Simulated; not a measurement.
**HgPd, settings compared**

Input:

```yaml
crystal:
  lattice:
    - [4.272631, 0.0, 0.0]
    - [0.0, 4.272631, 0.0]
    - [0.0, 0.0, 3.681343]
  atoms:
    - { symbol: Hg, position: [0.0, 0.0, 0.0] }
    - { symbol: Pd, position: [0.0, 0.5, 0.5] }
    - { symbol: Pd, position: [0.5, 0.0, 0.5] }
    - { symbol: Hg, position: [0.5, 0.5, 0.0] }
  symmetry: { tolerance: 0.0003 }
kpoints:
  mp_grid: { grid: [4, 4, 5], shift: [0, 0, 0] }
magnetization:
  spin_polarized: false
scf:
  occupations: { method: fermi_dirac }
hamiltonian:
  pseudopotentials: { kind: paw }
  xc: pbe
basis:
  ecutwfc: 420
output:
  forces: true
  stress: true
  eigenvalues: true
```

Run with:

```bash
dft run input.yaml --threads 1 --pin off --max-ram 2560MiB --backend cpu --events-out ev --progress --plain --runs-dir out
```

Origin of the cell: a database entry, scaled a little.

The smearing width isn't typed, so it takes its default of 0.1 eV.

Output of this run (shortened):

```
Pseudopotentials: kind: paw
Pseudopotential: Hg, paw, valence charge 20, recommended cutoff 420 eV (normal), Hg.paw
Pseudopotential: Pd, paw, valence charge 18, recommended cutoff 420 eV (normal), Pd.paw
Functional definition: PBE
  exchange = pbe_x(kappa = kappa, mu = beta*pi^2/3)
  correlation = pbe_c(beta = beta)
Crystal: 4 atoms, lattice volume = 67.204 Å³
Basis set: ecut = 420 eV, 1317 PW (Γ), exchange–correlation on 60×60×50 points (8 copies of the dense FFT grid, shifted against one another)
Bands: 46, of which v1, the nominal top of the filled ones, is band 38 counted from 1 (37 counted from 0)
Symmetry: 32 space group operations
Space group: P4/mmm (ITA 123), of the structure as read, at distance tolerance 1.2e-3 Å
k-points: 18 of 80
[… 4 lines left out …]
Initial density: superposition of atomic densities (neutral atoms: chi_scale 0, normalization atom), corrected by the library's trained network
Functional: x = pbe(κ = 0.804, μ = 0.219515), c = pbe(β = 0.066725)
SCF iter   1: F=—  HF=-41573.271745 eV  Δρ=4.04e-3  dr2=4.20e-3  defer=14
SCF iter   2: F=—  HF=-41573.272519 eV  Δρ=2.11e-3  dr2=1.37e-3  defer=17
SCF iter   3: F=—  HF=-41573.272296 eV  Δρ=2.53e-4  dr2=4.31e-5  defer=17
SCF iter   4: F=—  HF=-41573.272324 eV  Δρ=7.54e-5  dr2=5.34e-6  defer=17
SCF iter   5: F=—  HF=-41573.272323 eV  Δρ=2.03e-5  dr2=3.46e-7  defer=17
SCF iter   6: F=-41573.272323 eV  HF=-41573.272323 eV  Δρ=5.08e-6  dr2=1.34e-8
SCF 1 converged in 6 iterations: F = -41573.272323 eV  dr2 = 1.34e-8
SCF converged after 6 iterations
Free energy (F): -41573.272323 eV
Harris-Foulkes:  -41573.272323 eV  (|F-HF|=5.97e-10)
Internal energy: -41573.249550 eV  (E = F + TS)
E sigma→0 (E₀):  -41573.260936 eV
Entropy (-TS):   -0.022773 eV (-5.693 meV/atom)
Fermi energy:    19.820818 eV
--- Per-component energies (eV) ---
  E_band       = -864.534925
  E_kinetic    = 2241.505247
  E_local      = -7773.636616  (includes V_loc(G=0)·N_el)
  E_nonlocal   = 579.911728
  E_hartree    = 3290.393029
  E_xc         = -781.292127
  E_vxc        = -952.258119  (∫ρ·V_xc dr)
  E_paw        = -27389.609250  (= ΣΔE_a)
  E_vpaw       = -1540.848135  (= ΣTr[D̂ρ^β])
  E_aug_tail   = 0.002341  (compensation charges beyond the density's cutoff)
  E_ewald      = -11740.523900
  E_smearing   = -0.022773  (= −TS)
  Σ components = -41573.272323   (vs F -41573.272323, Δ=0.00e0)
--- Forces (eV/Å), atoms counted from 1 ---
  atom   1  Hg     0.000000    -0.000000     0.000000
  atom   2  Pd     0.000000     0.000000     0.000000
  atom   3  Pd     0.000000     0.000000     0.000000
  atom   4  Hg     0.000000    -0.000000     0.000000
  max |Σ_I F_I| component: 0.0 eV/Å
--- Stress (GPa, compression-positive) ---
        9.688325      -0.000000       0.000000
       -0.000000       9.688325       0.000000
        0.000000       0.000000       9.939205
  P = ⅓ Tr σ = 9.7720 GPa (97.720 kbar)
```

The same input was run again with these changes:

1. `kpoints.mp_grid.shift` [0, 0, 0] → [0.5, 0.5, 0.5]; `scf.convergence.dr2_threshold` default → 0.0001
2. `kpoints.mp_grid.shift` [0, 0, 0] → [0.5, 0.5, 0.5]
3. `scf.algorithm` default → direct_min
4. `scf.eigensolver.kind` default → davidson; `basis.precision` default → f64

| run | end | SCF iterations | P (GPa) | max force component (eV/Å) | gap on mesh (eV) | moment (μB) | ΔE(σ→0) (meV/atom) |
| --- | --- | --- | --- | --- | --- | --- | --- |
| base | converged | 6 | 9.77 | 0.000 | none | – | 0 |
| 1 | converged | 6 | 10.00 | 0.000 | – | – | 21.81 |
| 2 | converged | 6 | 10.00 | 0.000 | – | – | 21.81 |
| 3 | converged | 6 | 9.77 | 0.000 | none | – | 0.00 |
| 4 | converged | 6 | 9.77 | 0.000 | none | – | 0.00 |

Energies are compared only where functional, datasets, charge and starting cell are the same.

Not properties of the system: run 1 (too coarse or loose: `scf.convergence.dr2_threshold` = 0.0001).

Caveats of the base run: no spin-orbit coupling, though heavy elements are present; the k mesh is coarse if the cell is a metal.

Run 1: the SCF threshold is loose for forces.

The base run took 1.2 s on 1 thread of Intel(R) Xeon(R) 6975P-C (Granite Rapids) (shared host), peak memory 0.41 GiB, from the program's own first density.
